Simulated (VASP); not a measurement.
# k-point mesh for one kind of calculation, how far the need varies

VASP 6.6.1, relaxation of the cell with PBE. Wanted: cell volume within 0.2 %; lattice lengths within 0.1 %; shortest distances from each atom, periodic images included within 0.005 Å.

Each entry is the loosest tested value from which on all tighter ones lie within half of the tolerance of the tightest run of that material's series.

| Material | Cell volume: mesh (spacing, 1/Å) | Lattice lengths: mesh (spacing, 1/Å) | Shortest distances from each atom, periodic images included: mesh (spacing, 1/Å) |
|---|---|---|---|
| Cu (Fm-3m) | 14 × 14 × 14 (0.21) | 7 × 7 × 7 (0.42) | 7 × 7 × 7 (0.42) |
| W (Im-3m) | 13 × 13 × 13 (0.21) | 10 × 10 × 10 (0.28) | 8 × 8 × 8 (0.35) |
| Ni (Fm-3m) | 14 × 14 × 14 (0.22) | 11 × 11 × 11 (0.28) | 11 × 11 × 11 (0.28) |
| SnSe (Fm-3m) | 7 × 7 × 7 (0.26) | 7 × 7 × 7 (0.26) | 7 × 7 × 7 (0.26) |
| CdSe (P6_3mc) | 4 × 4 × 2 (0.44) | 5 × 5 × 3 (0.33) | 5 × 5 × 3 (0.33) |
| SiC (F-43m) | 5 × 5 × 5 (0.51) | 5 × 5 × 5 (0.51) | ≤ 4 × 4 × 4 (≥ 0.64) |
| ZnO (P6_3mc) | 4 × 4 × 3 (0.56) | 5 × 5 × 3 (0.45) | ≤ 3 × 3 × 2 (≥ 0.74) |
| C (Fd-3m) | 5 × 5 × 5 (0.59) | 5 × 5 × 5 (0.59) | ≤ 4 × 4 × 4 (≥ 0.74) |

A ≤ means that even the loosest run tried was enough; a > means that the value before the tightest run was still off, so the need isn't settled.

The spacing is the largest over the three reciprocal axes, with the factor 2π.

Time and hardware: 8 timed runs behind this (PBE relaxation) took 7 to 74 min of wall time each (median 15 min), on 1 to 4 MPI ranks of various AMD EPYC and Intel Xeon processors. Launch command of the longest: `mpirun -np 2 vasp_std > vasp.out`. The hosts were shared with other jobs, which can slow a run.
